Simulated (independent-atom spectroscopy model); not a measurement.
## H₆PbCI₃N: electron-excited X-ray lines

Material: H₆PbCI₃N, density 3.827 g/cm³ (from a DFT-relaxed cell). Simulated for a thin foil from relativistic binary-encounter-Bethe cross sections with tabulated yields, Coster-Kronig feeding and branching; no absorption or detector response. Only a fixed set of main lines is modelled (Kα, Kβ; from Sc Lℓ, Lη, Lα, Lβ1-4,6,15, Lγ1-3; from Gd Mα and Mβ, which are rough), and Siegbahn partners within 80 eV are merged at their weighted mean. Lines under 0.5 % are left out.

Conditions: 80 keV beam, spectrum up to 40 keV.

| energy (keV) | assignment | relative intensity |
| --- | --- | --- |
| 0.277 | C Kα1,2 | 16.4 |
| 0.392 | N Kα1,2 | 18.6 |
| 2.347 | Pb Mα1,2 | 62.1 |
| 2.444 | Pb Mβ | 32.0 |
| 3.485 | I Lℓ | 3.8 |
| 3.780 | I Lη | 1.3 |
| 3.936 | I Lα1,2 | 100.0 |
| 4.221 | I Lβ1 | 44.7 |
| 4.292 | I Lβ3,4 | 18.3 |
| 4.371 | I Lβ6 | 0.81 |
| 4.508 | I Lβ2,15 | 14.0 |
| 4.803 | I Lγ1 | 6.4 |
| 5.065 | I Lγ2,3 | 3.9 |
| 9.184 | Pb Lℓ | 1.6 |
| 10.450 | Pb Lα2 | 3.1 |
| 10.551 | Pb Lα1 | 26.9 |
| 12.307 | Pb Lβ4 | 1.3 |
| 12.614 | Pb Lβ1 | 10.0 |
| 12.620 | Pb Lβ2,15 | 5.7 |
| 12.794 | Pb Lβ3 | 1.4 |
| 14.765 | Pb Lγ1 | 2.0 |
| 28.317 | I Kα2 | 4.9 |
| 28.612 | I Kα1 | 9.1 |
| 32.276 | I Kβ1,3 | 2.6 |
| 33.047 | I Kβ2 | 0.53 |

Problem. How do the shares of the listed intensity compare with the atomic fractions?

Solution. I: 53.7 % of the intensity, 25.0 % of the atoms; Pb: 37.3 % of the intensity, 8.3 % of the atoms; N: 4.8 % of the intensity, 8.3 % of the atoms; C: 4.2 % of the intensity, 8.3 % of the atoms. Ionisation cross sections and fluorescence yields differ from line to line. No peak is listed for H (not excited, outside the range or under the cut).
